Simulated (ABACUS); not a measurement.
# Sc (Fm-3m) in ABACUS: a series of runs

One crystal, Sc, is run at these levels: PBE; tasks: equation of state.

Everything below comes from runs of ABACUS 3.10.1. Logs are shortened: lines on timing, memory, paths and dates and some standing lists are left out, and cuts for length are marked.

### 1 The structure

The structure is cubic, space group Fm-3m (No. 225). Conventional cell: a = 4.520 Å, b = 4.520 Å, c = 4.520 Å, α = 90.00°, β = 90.00°, γ = 90.00°. Around Sc (site symmetry m-3m) lie 12 Sc at 3.20 Å.

This isn't the form of Sc at room conditions, which is hcp.

### 2 Equation of state, PBE, 21.70 Å³/atom (volume scaled by 0.94)

Contents of INPUT:

```
INPUT_PARAMETERS
suffix              Sc
calculation         scf
basis_type          lcao
pseudo_dir          ./
orbital_dir         ./
symmetry            1
dft_functional      pbe
ecutwfc             100
pseudo_rcut         10
nspin               1
nbands              10
ks_solver           genelpa
smearing_method     fd
smearing_sigma      0.00367493
scf_thr             1e-07
scf_nmax            100
mixing_type         broyden
mixing_beta         0.7
cal_force           1
cal_stress          1
out_mul             1
```

Contents of STRU:

```
ATOMIC_SPECIES
Sc 44.9559 Sc.upf

NUMERICAL_ORBITAL
Sc_confined-atom_8au_3s2p2d1f.orb

LATTICE_CONSTANT
1.8897261246

LATTICE_VECTORS
0.0000000000 2.2138646057 2.2138646057
2.2138646057 0.0000000000 2.2138646057
2.2138646057 2.2138646057 0.0000000000

ATOMIC_POSITIONS
Direct

Sc
0.0
1
0.0000000000 0.0000000000 0.0000000000 1 1 1
```

Contents of KPT:

```
K_POINTS
0
Gamma
10 10 10 0 0 0
```

Potentials or basis: PseudoDojo NC SR 0.4.1 PBE standard, DZP LCAO (the cutoffs set its grid).

Started as:

```bash
> OMP_NUM_THREADS=1 mpirun -np 4 abacus > log
```

running log:

```text
ABACUS v3.10.1

               Atomic-orbital Based Ab-initio Computation at UStc

 ------------------------------------------------------------------------------------

 READING GENERAL INFORMATION
                           global_out_dir = OUT.Sc/
                           global_in_card = INPUT
                               pseudo_dir = ./
                              orbital_dir = ./
                                    DSIZE = 4
                                    GSIZE = 1

 READING UNITCELL INFORMATION
                                    ntype = 1
                  lattice constant (Bohr) = 1.88973
              lattice constant (Angstrom) = 1

 READING ATOM TYPE 1
                               atom label = Sc
                      L=0, number of zeta = 3
                      L=1, number of zeta = 2
                      L=2, number of zeta = 2
                      L=3, number of zeta = 1
             number of atom for this type = 1

                        TOTAL ATOM NUMBER = 1
DIRECT COORDINATES
    atom                   x                   y                   z     mag                  vx                  vy                  vz
taud_Sc1            0.0000000000        0.0000000000        0.0000000000  0.0000        0.0000000000        0.0000000000        0.0000000000

                          Volume (Bohr^3) = 146.447
                             Volume (A^3) = 21.7011

 Lattice vectors: (Cartesian coordinate: in unit of a_0)
                   +0            +2.21386            +2.21386
             +2.21386                  +0            +2.21386
             +2.21386            +2.21386                  +0
 Reciprocal vectors: (Cartesian coordinate: in unit of 2 pi/a_0)
            -0.225849           +0.225849           +0.225849
            +0.225849           -0.225849           +0.225849
            +0.225849           +0.225849           -0.225849
 The esolver type has been set to : ksdft_lcao

                PAO radial cut off (Bohr) = 10

 Read in pseudopotential file is Sc.upf
                     pseudopotential type = NC
          exchange-correlation functional = PBE
                 nonlocal core correction = 1
                        valence electrons = 11
                                     lmax = 2
                           number of zeta = 4
                     number of projectors = 6
                           L of projector = 0
                           L of projector = 0
                           L of projector = 1
                           L of projector = 1
                           L of projector = 2
                           L of projector = 2
     initial pseudo atomic orbital number = 10

 SETUP THE ELECTRONS NUMBER
            electron number of element Sc = 11
      total electron number of element Sc = 11
            AUTOSET number of electrons:  = 11
                           occupied bands = 6
                                   NLOCAL = 26
                                   NBANDS = 10
                                   NBANDS = 10
                                   NLOCAL = 26

%%%%%%%%%%%%%%%%%%%%%%%%%%%%%%%%%%%%%%%%%%%%%%%%%%%%%%%%%%%%%%%%%%%%%%%%%%%%%%%%%%%%%%%%%%%%%%%%%%%%%%%%%%
 Warning: the number of valence electrons in pseudopotential > 3 for Sc: [Ar] 3d1 4s2
 Pseudopotentials with additional electrons can yield (more) accurate outcomes, but may be less efficient.
 If you're confident that your chosen pseudopotential is appropriate, you can safely ignore this warning.
%%%%%%%%%%%%%%%%%%%%%%%%%%%%%%%%%%%%%%%%%%%%%%%%%%%%%%%%%%%%%%%%%%%%%%%%%%%%%%%%%%%%%%%%%%%%%%%%%%%%%%%%%%

 SETUP THE PLANE WAVE BASIS
 energy cutoff for charge/potential (unit:Ry) = 400
            fft grid for charge/potential = [ 40, 40, 40 ]
                        fft grid division = [ 5, 5, 5 ]
        big fft grid for charge/potential = [ 8, 8, 8 ]
                                     nbxx = 128
                                     nrxx = 16000

 SETUP PLANE WAVES FOR CHARGE/POTENTIAL
                    number of plane waves = 19795
                         number of sticks = 955

 PARALLEL PW FOR CHARGE/POTENTIAL
     PROC   COLUMNS(POT)             PW
        1            239           4950
        2            239           4950
        3            238           4945
        4            239           4950
[... 46 lines left out ...]
                       right hand lattice = 1
(for reciprocal lattice: )
                             BRAVAIS TYPE = 2
                     BRAVAIS LATTICE NAME = 02. Cubic I (body-centered)
                                    ibrav = 2
                       right hand lattice = 1
(for k-lattice: )
                             BRAVAIS TYPE = 2
                     BRAVAIS LATTICE NAME = 02. Cubic I (body-centered)
                                    ibrav = 2
                       right hand lattice = 1
                        ROTATION MATRICES = 48
                               nkstot_ibz = 47
K-POINTS REDUCTION ACCORDING TO SYMMETRY
     IBZ    DIRECT_X    DIRECT_Y    DIRECT_Z  WEIGHT  ibz2bz
       1  0.00000000  0.00000000  0.00000000  0.0010       0
       2  0.10000000  0.10000000  0.10000000  0.0080       1
       3  0.20000000  0.20000000  0.20000000  0.0080       2
       4  0.30000000  0.30000000  0.30000000  0.0080       3
       5  0.40000000  0.40000000  0.40000000  0.0080       4
       6  0.50000000  0.50000000  0.50000000  0.0040       5
[... 22 lines left out ...]
      29  0.50000000  0.50000000  0.10000000  0.0240      45
      30 -0.20000000  0.40000000  0.40000000  0.0120      46
[... 17 further k points ...]

                               nkstot now = 47
[... K-POINTS DIRECT COORDINATES: 47 rows ...]

           k-point number in this process = 47
       minimum distributed K point number = 47
[... stars of the k points ...]

[... K-POINTS CARTESIAN COORDINATES: 47 rows ...]

[... K-POINTS DIRECT COORDINATES: 47 rows ...]

 SETUP PLANE WAVES FOR WAVE FUNCTIONS
     energy cutoff for wavefunc (unit:Ry) = 100
              fft grid for wave functions = [ 40, 40, 40 ]
                    number of plane waves = 3383
                         number of sticks = 301

 PARALLEL PW FOR WAVE FUNCTIONS
     PROC   COLUMNS(POT)             PW
        1             75            846
        2             75            846
        3             75            846
        4             76            845
 --------------- sum -------------------
        4            301           3383

 SET NONLOCAL PSEUDOPOTENTIAL PROJECTORS
 max number of nonlocal projetors among all species is 6

 -------------------------------------------
 SELF-CONSISTENT
 -------------------------------------------

 SETUP SEARCHING RADIUS FOR PROGRAM TO SEARCH ADJACENT ATOMS
                  longest orb rcut (Bohr) = 8
   longest nonlocal projector rcut (Bohr) = 1.7
                     search radius (Bohr) = 19.4
              searching radius is (Bohr)) = 19.4
         searching radius unit is (Bohr)) = 1.89
                         PeriodicBoundary = 1
                        Radius(unit:lat0) = 10.3
                                   glayer = [ 6, 6, 6 ]
                             glayer_minus = [ 5, 5, 5 ]

Find the coordinate range of the input atom(unit:lat0).
                                  min_tau = [ -22.1, -22.1, -22.1 ]
                                  max_tau = [ 22.1, 22.1, 22.1 ]
                                BoxNumber = [ 11, 11, 11 ]

 SETUP EXTENDED REAL SPACE GRID FOR GRID INTEGRATION
                          real space grid = [ 40, 40, 40 ]
                 big cell numbers in grid = [ 8, 8, 8 ]
             meshcell numbers in big cell = [ 5, 5, 5 ]
                        extended fft grid = [ 14, 14, 14 ]
                dimension of extened grid = [ 37, 37, 37 ]
                            UnitCellTotal = 125
              Atom number in sub-FFT-grid = 1
    Local orbitals number in sub-FFT-grid = 26
                                ParaV.nnr = 23829
                                 init_chg = atomic

 LCAO ALGORITHM --------------- ION=   1  ELEC=   1--------------------------------

 Density error is 0.0256369599844
----------------------------------------------------------
     Energy           Rydberg                 eV
----------------------------------------------------------
 E_KohnSham     -96.7773262631       -1316.7230743828
 E_Harris       -97.3289925322       -1324.2288790379
 E_Fermi        0.8111824116         11.0367029149
----------------------------------------------------------
[... 58 lines left out ...]
 Density error is 2.9777156235e-08
----------------------------------------------------------
     Energy           Rydberg                 eV
----------------------------------------------------------
 E_KohnSham     -96.7788088597       -1316.7432461445
 E_KS(sigma->0) -96.7782440857       -1316.7355620009
 E_Harris       -96.7788081399       -1316.7432363509
 E_band         -10.9367369799       -148.8019404535
 E_one_elec     -34.0034707121       -462.6409534602
 E_Hartree      19.7942415627        269.3144728406
 E_xc           -16.2656720378       -221.3058215133
 E_Ewald        -66.3027781246       -902.0955757244
 E_entropy(-TS) -0.0011295479        -0.0153682871
 E_descf        0.0000000000         0.0000000000
 E_exx          0.0000000000         0.0000000000
 E_Fermi        0.7974738428         10.8501882685
----------------------------------------------------------

 charge density convergence is achieved
 final etot is -1316.7432461 eV
 EFERMI = 10.850188269 eV

 STATE ENERGY(eV) AND OCCUPATIONS    NSPIN == 1
 1/47 kpoint (Cartesian) = 0.0000 0.0000 0.0000 (606 pws)
       1       -38.2417     0.00200000
       2       -16.5653     0.00200000
       3       -16.5653     0.00200000
       4       -16.5653     0.00200000
       5        5.46813     0.00200000
       6        12.6263    7.47882e-19
       7        12.6263    7.47882e-19
       8        12.6263    7.47882e-19
       9        14.2660    4.27798e-33
      10        14.2660    4.27798e-33
[... 49 lines left out ...]
 6/47 kpoint (Cartesian) = 0.11292 0.11292 0.11292 (616 pws)
       1       -38.1398     0.00800000
       2       -17.1713     0.00800000
       3       -16.6424     0.00800000
       4       -16.6424     0.00800000
       5        8.95889     0.00800000
       6        11.3629    2.81636e-07
       7        12.4858    4.96942e-17
       8        12.4858    4.96942e-17
       9        15.3125    1.39402e-41
      10        15.3125    1.39402e-41

[... levels at 41 further k points ...]

 correction force for each atom along direction 1 is -9.32301e-14
 correction force for each atom along direction 2 is -1.54343e-15
 correction force for each atom along direction 3 is -5.88426e-14
------------------------------------------------------------------------------------------
 TOTAL-FORCE (eV/Angstrom)
------------------------------------------------------------------------------------------
                       Sc1         0.0000000000         0.0000000000         0.0000000000
------------------------------------------------------------------------------------------

----------------------------------------------------------------
 TOTAL-STRESS (KBAR)
----------------------------------------------------------------
        85.7889936638        -0.0000000000         0.0000000000
         0.0000000000        85.7889936638        -0.0000000000
         0.0000000000         0.0000000000        85.7889936638
----------------------------------------------------------------
 TOTAL-PRESSURE: 85.788994 KBAR

 --------------------------------------------
 !FINAL_ETOT_IS -1316.7432461444609544 eV
 --------------------------------------------
```

Run time: 3.9 s. Hardware: 4 MPI ranks of INTEL XEON PLATINUM 8581C at 2.10GHz (Emerald Rapids), shared host; peak memory 0.4 GiB.

Results:

- Free energy: -1316.7432 eV
- Pressure: 8.6 GPa
- Band gap on the k mesh: none (metal or under the smearing width)

Caveat: the atomic orbitals were generated for these runs and aren't a published set; the basis of atomic orbitals isn't converged, which shifts pressures, moduli and gaps.

### 3 Equation of state, PBE, 22.16 Å³/atom (volume scaled by 0.96)

INPUT is that of step 2.

Contents of STRU:

```
ATOMIC_SPECIES
Sc 44.9559 Sc.upf

NUMERICAL_ORBITAL
Sc_confined-atom_8au_3s2p2d1f.orb

LATTICE_CONSTANT
1.8897261246

LATTICE_VECTORS
0.0000000000 2.2294557152 2.2294557152
2.2294557152 0.0000000000 2.2294557152
2.2294557152 2.2294557152 0.0000000000

ATOMIC_POSITIONS
Direct

Sc
0.0
1
0.0000000000 0.0000000000 0.0000000000 1 1 1
```

KPT is that of step 2.

Potentials or basis: PseudoDojo NC SR 0.4.1 PBE standard, DZP LCAO (the cutoffs set its grid).

Started as:

```bash
> OMP_NUM_THREADS=1 mpirun -np 4 abacus > log
```

Wall time 3.8 s (4 MPI ranks of INTEL XEON PLATINUM 8581C at 2.10GHz (Emerald Rapids), shared host); peak memory 0.4 GiB.

The run converged. Its results:

| Property | Result |
| --- | --- |
| Free energy | -1316.7657 eV |
| Pressure | 7.0 GPa |
| Band gap on the k mesh | none (metal or under the smearing width) |

Caveat: the atomic orbitals were generated for these runs and aren't a published set; the basis of atomic orbitals isn't converged, which shifts pressures, moduli and gaps.

### 4 Equation of state, PBE, 22.62 Å³/atom (volume scaled by 0.98)

INPUT is that of step 3.

Contents of STRU:

```
ATOMIC_SPECIES
Sc 44.9559 Sc.upf

NUMERICAL_ORBITAL
Sc_confined-atom_8au_3s2p2d1f.orb

LATTICE_CONSTANT
1.8897261246

LATTICE_VECTORS
0.0000000000 2.2448317577 2.2448317577
2.2448317577 0.0000000000 2.2448317577
2.2448317577 2.2448317577 0.0000000000

ATOMIC_POSITIONS
Direct

Sc
0.0
1
0.0000000000 0.0000000000 0.0000000000 1 1 1
```

KPT is that of step 3.

Started as:

```bash
> OMP_NUM_THREADS=1 mpirun -np 4 abacus > log
```

Wall time 3.7 s (4 MPI ranks of INTEL XEON PLATINUM 8581C at 2.10GHz (Emerald Rapids), shared host); peak memory 0.4 GiB.

Results (log left out):

| Property | Result |
| --- | --- |
| Free energy | -1316.7837 eV |
| Pressure | 5.5 GPa |
| Band gap on the k mesh | none (metal or under the smearing width) |

Caveat: the atomic orbitals were generated for these runs and aren't a published set; the basis of atomic orbitals isn't converged, which shifts pressures, moduli and gaps.

### 5 Equation of state, PBE, 23.09 Å³/atom

INPUT is that of step 4.

Contents of STRU:

```
ATOMIC_SPECIES
Sc 44.9559 Sc.upf

NUMERICAL_ORBITAL
Sc_confined-atom_8au_3s2p2d1f.orb

LATTICE_CONSTANT
1.8897261246

LATTICE_VECTORS
0.0000000000 2.2600000000 2.2600000000
2.2600000000 0.0000000000 2.2600000000
2.2600000000 2.2600000000 0.0000000000

ATOMIC_POSITIONS
Direct

Sc
0.0
1
0.0000000000 0.0000000000 0.0000000000 1 1 1
```

KPT is that of step 4.

Started as:

```bash
> OMP_NUM_THREADS=1 mpirun -np 4 abacus > log
```

Run time: 3.6 s. Hardware: 4 MPI ranks of INTEL XEON PLATINUM 8581C at 2.10GHz (Emerald Rapids), shared host; peak memory 0.4 GiB.

Results (log left out):

```
Free energy            : -1316.7976 eV
Pressure               : 4.2 GPa
Band gap on the k mesh : none (metal or under the smearing width)
```

Caveat: the atomic orbitals were generated for these runs and aren't a published set; the basis of atomic orbitals isn't converged, which shifts pressures, moduli and gaps.

### 6 Equation of state, PBE, 23.55 Å³/atom (volume scaled by 1.02)

INPUT is that of step 5.

Contents of STRU:

```
ATOMIC_SPECIES
Sc 44.9559 Sc.upf

NUMERICAL_ORBITAL
Sc_confined-atom_8au_3s2p2d1f.orb

LATTICE_CONSTANT
1.8897261246

LATTICE_VECTORS
0.0000000000 2.2749673236 2.2749673236
2.2749673236 0.0000000000 2.2749673236
2.2749673236 2.2749673236 0.0000000000

ATOMIC_POSITIONS
Direct

Sc
0.0
1
0.0000000000 0.0000000000 0.0000000000 1 1 1
```

KPT is that of step 5.

Potentials or basis: PseudoDojo NC SR 0.4.1 PBE standard, DZP LCAO (the cutoffs set its grid).

Started as:

```bash
> OMP_NUM_THREADS=1 mpirun -np 4 abacus > log
```

It took 3.6 s on 4 MPI ranks of INTEL XEON PLATINUM 8581C at 2.10GHz (Emerald Rapids), shared host; peak memory 0.4 GiB.

The run converged. Its results:

| Property | Result |
| --- | --- |
| Free energy | -1316.8077 eV |
| Pressure | 2.9 GPa |
| Band gap on the k mesh | none (metal or under the smearing width) |

Caveat: the atomic orbitals were generated for these runs and aren't a published set; the basis of atomic orbitals isn't converged, which shifts pressures, moduli and gaps.

### 7 Equation of state, PBE, 24.01 Å³/atom (volume scaled by 1.04)

INPUT is that of step 6.

Contents of STRU:

```
ATOMIC_SPECIES
Sc 44.9559 Sc.upf

NUMERICAL_ORBITAL
Sc_confined-atom_8au_3s2p2d1f.orb

LATTICE_CONSTANT
1.8897261246

LATTICE_VECTORS
0.0000000000 2.2897402526 2.2897402526
2.2897402526 0.0000000000 2.2897402526
2.2897402526 2.2897402526 0.0000000000

ATOMIC_POSITIONS
Direct

Sc
0.0
1
0.0000000000 0.0000000000 0.0000000000 1 1 1
```

KPT is that of step 6.

Started as:

```bash
> OMP_NUM_THREADS=1 mpirun -np 4 abacus > log
```

It took 3.5 s on 4 MPI ranks of INTEL XEON PLATINUM 8581C at 2.10GHz (Emerald Rapids), shared host; peak memory 0.4 GiB.

The run converged. Its results:

- Free energy: -1316.8144 eV
- Pressure: 1.7 GPa
- Band gap on the k mesh: none (metal or under the smearing width)

Caveat: the atomic orbitals were generated for these runs and aren't a published set; the basis of atomic orbitals isn't converged, which shifts pressures, moduli and gaps.

### 8 Equation of state, PBE, 24.47 Å³/atom (volume scaled by 1.06)

INPUT is that of step 7.

Contents of STRU:

```
ATOMIC_SPECIES
Sc 44.9559 Sc.upf

NUMERICAL_ORBITAL
Sc_confined-atom_8au_3s2p2d1f.orb

LATTICE_CONSTANT
1.8897261246

LATTICE_VECTORS
0.0000000000 2.3043249787 2.3043249787
2.3043249787 0.0000000000 2.3043249787
2.3043249787 2.3043249787 0.0000000000

ATOMIC_POSITIONS
Direct

Sc
0.0
1
0.0000000000 0.0000000000 0.0000000000 1 1 1
```

KPT is that of step 7.

Started as:

```bash
> OMP_NUM_THREADS=1 mpirun -np 4 abacus > log
```

It took 3.4 s on 4 MPI ranks of INTEL XEON PLATINUM 8581C at 2.10GHz (Emerald Rapids), shared host; peak memory 0.4 GiB.

The run converged. Its results:

```yaml
Free_energy: -1316.8179 eV
Pressure: 0.7 GPa
Band_gap_on_the_k_mesh: none (metal or under the smearing width)
```

Caveat: the atomic orbitals were generated for these runs and aren't a published set; the basis of atomic orbitals isn't converged, which shifts pressures, moduli and gaps.

### 9 Equation of state, PBE

Potentials or basis: PseudoDojo NC SR 0.4.1 PBE standard, DZP LCAO (the cutoffs set its grid).

No new run: the results of the series are fitted here.

What came out:

```
Equilibrium volume : 24.80 Å³/atom (rough: see the caveat)
Bulk modulus       : 51 GPa (rough)
```

Energy against volume, from the lowest point:
```tsv
volume (Å³/atom)	energy (meV/atom)
21.701	74.65
22.163	52.23
22.625	34.21
23.086	20.35
23.548	10.20
24.010	3.47
24.472	0.00
```

Caveat: the atomic orbitals were generated for these runs and aren't a published set; the minimum lies near or beyond the end of the volumes run; the basis of atomic orbitals isn't converged, which shifts pressures, moduli and gaps.
